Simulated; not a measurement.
# An input for Cr$_{2}$O$_{3}$

We look at Cr$_{2}$O$_{3}$: an experimental structure (space group R-3c), with 10 atoms per cell. Sizeable forces remain on the atoms, so the positions aren't those of the computed minimum. The computed pressure is over 10 GPa in size, so the cell is far from the computed equilibrium volume. Source: COD entry 9014850, which need not be the ambient phase.

All numbers below come from DFT, PBE, PAW, plane waves, scalar-relativistic in a development build ahead of 0.2.0.

```yaml
crystal:
  lattice:
    - [2.46855129, 1.42521875, 4.51]
    - [-2.46855129, 1.42521875, 4.51]
    - [0.0, -2.85043751, 4.51]
  atoms:
    - { symbol: Cr, position: [0.8475, 0.8475, 0.8475], spin: 3.0 }
    - { symbol: Cr, position: [0.6525, 0.6525, 0.6525], spin: 3.0 }
    - { symbol: Cr, position: [0.1525, 0.1525, 0.1525], spin: 3.0 }
    - { symbol: Cr, position: [0.3475, 0.3475, 0.3475], spin: 3.0 }
    - { symbol: O, position: [0.0559, 0.4441, 0.75] }
    - { symbol: O, position: [0.75, 0.0559, 0.4441] }
    - { symbol: O, position: [0.4441, 0.75, 0.0559] }
    - { symbol: O, position: [0.9441, 0.5559, 0.25] }
    - { symbol: O, position: [0.25, 0.9441, 0.5559] }
    - { symbol: O, position: [0.5559, 0.25, 0.9441] }
magnetization:
  spin_polarized: true
hamiltonian:
  xc: pbe
  pseudopotentials: { kind: paw }
basis:
  ecutwfc: 420
kpoints:
  mp_grid: { grid: [4, 4, 4] }
scf:
  occupations: { method: gaussian, width: 0.1 }
  lower_state_search: "off"
  n_extra_bands: 2
  max_iter: 80
output:
  forces: true
  stress: true
```

A semilocal functional without U tends to delocalise d and f electrons, and can give a metal where the real compound is an insulator. Gaps of semilocal functionals run low against measured ones. Only one magnetic start was run, with no search, so the state need not be the lowest.

The run was started with:
```sh
dft run input.yaml --threads 2 --pin off --max-ram 5120MiB --backend cpu --events-out ev --progress --plain --runs-dir out
```

Machine: 2 threads of Arm Neoverse V2 (shared host).

Problem. Does the program run this input?

Solution. No, it refuses it: inconsistent input (scf.n_extra_bands): n_bands = 48 cannot host the net starting moment |Σ_I m_I| = 12.0000 μB: with N_el = 92 the majority spin channel must hold (N_el + |M|)/2 = 52.0000 electrons at no more than one per band — at least 52 bands (48 bands cap the reachable moment at 2·n_bands − N_el = 4.0000 μB) [...]

Problem. What has to change?

Solution. The setting at fault is “2 bands beyond the filled ones”: with Gaussian smearing of 0.1 eV and the automatic number of bands the same cell converges in 11 iterations, ferromagnetic, site moments Cr1 2.40, Cr2 2.40, Cr3 2.40, Cr4 2.40 μB, total 12.00 μB per cell, a gap of 0.55 eV on the k-mesh. Changes that cure it: 12 bands beyond the filled ones (10 iterations).
